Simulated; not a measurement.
# Electric field gradients in LuPO4

The cell is a structure deposited in the COD (listed for 1273 K), its atoms then relaxed with PBE in this cell.

Space group I4_1/amd:1 (No. 141); a = 6.8295, c = 5.9981 Å.

| site | Wyckoff | site symmetry | x | y | z |
| --- | --- | --- | --- | --- | --- |
| Lu | 4a | -4m2 | 0.0000 | 0.5000 | 0.2500 |
| P | 4b | -4m2 | 0.0000 | 0.0000 | 0.5000 |
| O | 16h | .m. | 0.0000 | 0.1768 | 0.3372 |

One atom of each set is listed; the run and its k-mesh use a cell of 12 atoms with edges of 5.68, 5.68, 5.68 Å.

Computed with an electronic-structure code: DFT, PBE, plane waves and PAW, scalar-relativistic, 420 eV cutoff, Γ-centred 5×5×5 k-points, Fermi–Dirac smearing 0.02 eV.

C_Q = eQV_zz/h, which is 24.18 MHz for Q = 1 b and V_zz = 10²¹ V/m²; η = (V_xx − V_yy)/V_zz.

Lu-175: I = 7/2, Q = 3490 mb; ¹⁷O: I = 5/2, Q = -25.58 mb. Q values from Pyykkö, Mol. Phys. 116, 1328 (2018).

```csv
site,atoms,first shell,V_zz (10²¹ V/m²),η,C_Q (MHz)
Lu,2,8 O at 2.27–2.36 Å,-3.98,0.00,-336
P,2,4 O at 1.55 Å,-0.65,0.00,–
O,8,"1 P at 1.55 Å, 2 Lu at 2.27–2.36 Å",9.36,0.21,-5.79
```

An axis of threefold or higher order runs through Lu and P, so V_zz lies along it and η is zero. At O V_zz points along its shortest bond, to P (within 4°).

P has no stable isotope with a ground-state quadrupole moment in the table, so no C_Q is given.

Without spin–orbit coupling the gradients at and beside Lu can be off by some per cent, at some sites by more.

The run behind this (12 atoms in its input) needed 51 s on one thread of Arm Neoverse V1. Launch command: `dft run input.yaml --threads 1 --pin off --max-ram 2560MiB --backend cpu --events-out ev --progress --plain --runs-dir out`. The host was shared, so the time is rough. The program was a development build.
